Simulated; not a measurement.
## Substitutions in Rh

Method: DFT PBE, scalar-relativistic, plane waves, PAW. Settings: 420 eV cutoff, 18×18×18 k-mesh, Gaussian smearing of 0.10 eV, no spin polarisation.

Reference structure (relaxed):

```cif
data_structure
_symmetry_space_group_name_H-M 'P 1'
_symmetry_Int_Tables_number 1
_cell_length_a 2.7082
_cell_length_b 2.7082
_cell_length_c 2.7082
_cell_angle_alpha 60.000
_cell_angle_beta 60.000
_cell_angle_gamma 60.000
_cell_volume 14.04
loop_
_atom_site_label
_atom_site_type_symbol
_atom_site_fract_x
_atom_site_fract_y
_atom_site_fract_z
_atom_site_occupancy
Rh1 Rh 0.00000 0.00000 0.00000 1
```

Each substitution replaces an element on all its sites; cell and atoms are then relaxed within the symmetry of the start. The crystals needn't be the stable forms of their compositions. Mesh and smearing follow each crystal's size and gap, and collinear spin was kept, from parallel moments, in Co alone; the others ran without spin polarisation.

Energies of formation count from the elements' standard states in the same functional (gases as molecules, bromine and mercury as crystals, carbon as graphite, phosphorus as black phosphorus), at zero temperature and without zero-point motion.

Spin-orbit coupling is left out, which matters for the bands and energies of heavy elements.

Problem. Rank these by volume per atom, smallest first.
A. Ir (Rh→Ir)
B. Pd (Rh→Pd)
C. Rh (the start)
D. Ru (Rh→Ru)
E. Co (Rh→Co)

Solution. E (10.91 Å³), D (13.83 Å³), C (14.04 Å³), A (14.50 Å³), B (15.32 Å³).

Problem. Rank them by formation energy in this structure, most negative first. Some lie within 10 meV/atom of each other, which is a tie at this accuracy.
A. Rh (the start)
B. Co (Rh→Co)
C. Ir (Rh→Ir)
D. Pd (Rh→Pd)
E. Ru (Rh→Ru)

Solution. D (0.000 eV/atom), A (0.000 eV/atom), C (0.002 eV/atom), B (0.016 eV/atom), E (0.113 eV/atom).

Timing: 10 of the runs behind this took 2.7 to 45 s of wall time each (median 5.3 s), on 1 to 4 threads of Arm Neoverse V1 or Intel Xeon 6975P-C (Granite Rapids), where recorded. Some hosts were shared with other jobs. The program was a development build.
